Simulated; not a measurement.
# MoSe2: notebook, part 2 of 2

## 4. Relaxation of cell and atoms, PBE+D3(BJ)

Contents of input.yaml:

```yaml
crystal:
  lattice:
    - [3.3211509288, 0.0, 0.0]
    - [-1.6605754644, 2.8762010742, 0.0]
    - [0.0, 0.0, 36.0444960177]
  atoms:
    - { symbol: Mo, position: [0.3333333333, 0.6666666667, 0.09443561] }
    - { symbol: Mo, position: [0.3333333333, 0.6666666667, 0.71745769] }
    - { symbol: Mo, position: [0.6666666667, 0.3333333333, 0.28254231] }
    - { symbol: Mo, position: [0.6666666667, 0.3333333333, 0.90556439] }
    - { symbol: Se, position: [0.6666666667, 0.3333333333, 0.04853547] }
    - { symbol: Se, position: [0.6666666667, 0.3333333333, 0.67161691] }
    - { symbol: Se, position: [0.3333333333, 0.6666666667, 0.2366364] }
    - { symbol: Se, position: [0.3333333333, 0.6666666667, 0.85966561] }
    - { symbol: Se, position: [0.6666666667, 0.3333333333, 0.14033439] }
    - { symbol: Se, position: [0.6666666667, 0.3333333333, 0.7633636] }
    - { symbol: Se, position: [0.3333333333, 0.6666666667, 0.32838309] }
    - { symbol: Se, position: [0.3333333333, 0.6666666667, 0.95146453] }
hamiltonian:
  xc: pbe
  pseudopotentials: { kind: paw }
  dispersion: d3bj
kpoints:
  mp_grid: { grid: [9, 9, 1] }
scf:
  occupations: { method: fermi_dirac, width: 0.05 }
output:
  forces: true
  stress: true
  eigenvalues: true
relax:
  f_tol: 0.01
  max_steps: 40
  cell: { stress_tol: 0.05 }
```

Command:

```bash
$ dft run input.yaml --threads 4 --pin off --max-ram 11264MiB --backend cpu --events-out ev --progress --plain --runs-dir out
```

Wall time 80 s (4 threads of Arm Neoverse V2, shared host); peak memory 1.2 GiB.

It converged, with:

```
Free energy                            : -63590.0110 eV
Relaxed volume                         : 26.28 Å³/atom
Relaxed cell                           : a = 3.279 Å, b = 3.279 Å, c = 33.870 Å, α = 90.00°, β = 90.00°, γ = 120.00°
Space group after relaxing (to 0.05 Å) : P-3m1 (No. 164)
Energy gained by relaxing              : 15.0 meV/atom
Ionic steps                            : 8
Largest force after relaxing           : 0.007 eV/Å
Band gap on the k mesh                 : 0.95 eV, indirect (least direct gap 1.48 eV)
```

Forces on the atoms (eV/Å):
```
Mo   0.000  0.000  0.001
Mo   0.000  0.000 -0.006
Mo   0.000  0.000  0.006
Mo   0.000  0.000 -0.001
Se   0.000  0.000 -0.007
Se   0.000  0.000  0.002
Se   0.000  0.000  0.003
Se   0.000  0.000 -0.004
Se   0.000  0.000  0.004
Se   0.000  0.000 -0.003
Se   0.000  0.000 -0.002
Se   0.000  0.000  0.007
```

Step by step:
```tsv
step	energy change (eV)	largest force (eV/Å)	volume (Å³)
1	0.0000	0.2044	344.31
2	-0.1339	0.0596	329.40
3	-0.1780	0.0215	319.33
4	-0.1821	0.0050	316.99
5	-0.1821	0.0061	316.57
6	-0.1824	0.0073	316.08
7	-0.1827	0.0073	315.35
8	-0.1797	0.0074	315.35
```

Final structure:
```
Mo Se
1.0
     3.27888    0.00000    0.00000
    -1.63944    2.83959    0.00000
     0.00000    0.00000   33.86950
Mo Se
4 8
Cartesian
  0.0000 1.8931 3.1805
  0.0000 1.8931 24.3264
  1.6394 0.9465 9.5431
  1.6394 0.9465 30.6890
  1.6394 0.9465 1.5076
  1.6394 0.9465 22.6511
  0.0000 1.8931 7.8684
  0.0000 1.8931 29.0160
  1.6394 0.9465 4.8535
  1.6394 0.9465 26.0011
  0.0000 1.8931 11.2184
  0.0000 1.8931 32.3619
```

Levels at points of the mesh, in eV from the valence-band top:
| k point | band 88 | band 89 | band 90 | band 91 | band 92 | band 93 | band 94 | band 95 | band 96 | band 97 |
| --- | --- | --- | --- | --- | --- | --- | --- | --- | --- | --- |
| (0.00, 0.00, 0.00) | -1.31 | -0.99 | -0.35 | -0.12 | 0.00 | 2.49 | 2.49 | 2.51 | 2.51 | 2.54 |

Caveat: odd divisions of the mesh miss points on the zone boundary, where band edges often lie, so the gap on the mesh can be too wide; the plane-wave basis is chosen anew once the cell has moved, so the energies of steps on either side of that aren't comparable.

## 5. Relaxation of cell and atoms, BLYP+D3(BJ)

Edit input.yaml of step 4 so:

```diff
@@ -19,3 +19,3 @@
 hamiltonian:
-  xc: pbe
+  xc: blyp
   pseudopotentials: { kind: paw }
```

Command:

```bash
$ dft run input.yaml --threads 4 --pin off --max-ram 11264MiB --backend cpu --events-out ev --progress --plain --runs-dir out
```

Wall time 6.2 min (4 threads of Arm Neoverse V1, shared host); peak memory 1.2 GiB.

It converged, with:

| Property | Result |
| --- | --- |
| Free energy | -63737.2320 eV |
| Relaxed volume | 19.75 Å³/atom |
| Relaxed cell | a = 3.309 Å, b = 3.309 Å, c = 24.995 Å, α = 90.00°, β = 90.00°, γ = 120.00° |
| Space group after relaxing (to 0.05 Å) | P6_3/mmc (No. 194) |
| Energy gained by relaxing | 78.4 meV/atom |
| Ionic steps | 35 |
| Largest force after relaxing | 0.008 eV/Å |
| Band gap on the k mesh | 0.75 eV, indirect (least direct gap 1.36 eV) |

Forces in eV/Å, atoms in the order of the input:
```
Mo   0.000  0.000 -0.001
Mo   0.000  0.000  0.000
Mo   0.000  0.000  0.000
Mo   0.000  0.000  0.001
Se   0.000  0.000  0.008
Se   0.000  0.000 -0.005
Se   0.000  0.000 -0.002
Se   0.000  0.000  0.005
Se   0.000  0.000 -0.005
Se   0.000  0.000  0.002
Se   0.000  0.000  0.005
Se   0.000  0.000 -0.008
```

Step by step:
```tsv
step	energy change (eV)	largest force (eV/Å)	volume (Å³)
1	0.0000	0.5983	344.31
2	-0.1935	0.5093	324.73
3	-0.3373	0.2758	320.79
4	-0.3519	0.0292	322.19
5	-0.3521	0.0028	321.74
6	-0.3523	0.0363	321.15
7	-0.3525	0.0445	320.68
8	-0.3533	0.0780	317.83
9	-0.3550	0.1195	312.45
10	-0.3581	0.0941	307.27
11	-0.3592	0.0643	306.27
12	-0.3609	0.0248	304.14
13	-0.3616	0.0169	302.71
14	-0.3631	0.0199	301.09
15	-0.3651	0.0088	298.35
16	-0.3675	0.0332	294.93
17	-0.3733	0.0243	290.01
18	-0.3794	0.0313	285.48
19	-0.3867	0.0202	281.82
20	-0.3937	0.0530	275.93
21	-0.3950	0.1133	277.27
22	-0.4205	0.0283	270.02
23	-0.4370	0.0947	265.17
24	-0.4599	0.0818	263.32
25	-0.4914	0.1088	257.18
26	-0.5348	0.1532	254.51
27	-0.5889	0.1058	250.06
28	-0.6625	0.1392	246.95
29	-0.7418	0.1339	242.62
30	-0.8333	0.1316	240.03
31	-0.9061	0.1103	236.66
32	-0.9252	0.1298	240.64
33	-0.9471	0.0123	237.21
34	-0.9474	0.0084	237.06
35	-0.9409	0.0076	237.06
```

Final structure:
```
Mo Se
1.0
     3.30932    0.00000    0.00000
    -1.65466    2.86595    0.00000
     0.00000    0.00000   24.99481
Mo Se
4 8
Direct
  0.33333 0.66667 0.12496
  0.33333 0.66667 0.62504
  0.66667 0.33333 0.37496
  0.66667 0.33333 0.87504
  0.66667 0.33333 0.05789
  0.66667 0.33333 0.55799
  0.33333 0.66667 0.30791
  0.33333 0.66667 0.80797
  0.66667 0.33333 0.19203
  0.66667 0.33333 0.69209
  0.33333 0.66667 0.44201
  0.33333 0.66667 0.94211
```

Levels at points of the mesh, in eV from the valence-band top:
```csv
k point,band 88,band 89,band 90,band 91,band 92,band 93,band 94,band 95,band 96,band 97
"(0.00, 0.00, 0.00)",-1.16,-0.51,-0.12,-0.12,0.00,2.22,2.22,2.23,2.23,2.23
```

Caveat: the volume moved by over 15 %; odd divisions of the mesh miss points on the zone boundary, where band edges often lie, so the gap on the mesh can be too wide; the plane-wave basis is chosen anew once the cell has moved, so the energies of steps on either side of that aren't comparable; the PAW data sets come from PBE, with cores solved anew for the run's functional, which leaves a small shift of forces and pressure.

## 6. The runs side by side

```tsv
level	cell	k mesh	target pressure (GPa)	gap on the mesh (eV)	relaxed volume (Å³/atom)	largest force (eV/Å)
PBEsol	relaxed to 5 GPa	7 × 7 × 1	5	0.74	-	-
RPBE+D3(BJ)	relaxed	7 × 7 × 1	-	0.45	15.80	-
PBE+D3(BJ)	relaxed	9 × 9 × 1	-	0.95	26.28	0.01
BLYP+D3(BJ)	relaxed	9 × 9 × 1	-	0.75	19.75	0.01
```

Alike in all rows: task relaxation of cell and atoms; potentials or basis built-in PAW; no spin polarisation; cutoff (eV) 420; smearing fermi-dirac 0.05 eV.

Caveats: odd divisions of the mesh miss points on the zone boundary, where band edges often lie, so the gap on the mesh can be too wide; the plane-wave basis is chosen anew once the cell has moved, so the energies of steps on either side of that aren't comparable; the volume moved by over 15 % (some runs); the PAW data sets come from PBE, with cores solved anew for the run's functional, which leaves a small shift of forces and pressure (some runs); without dispersion, layers of such crystals drift apart on relaxing, which shifts levels and gaps (some runs); volumes and pressures include the vacuum (some runs).

Absolute energies hang on the potentials; compare differences alone.
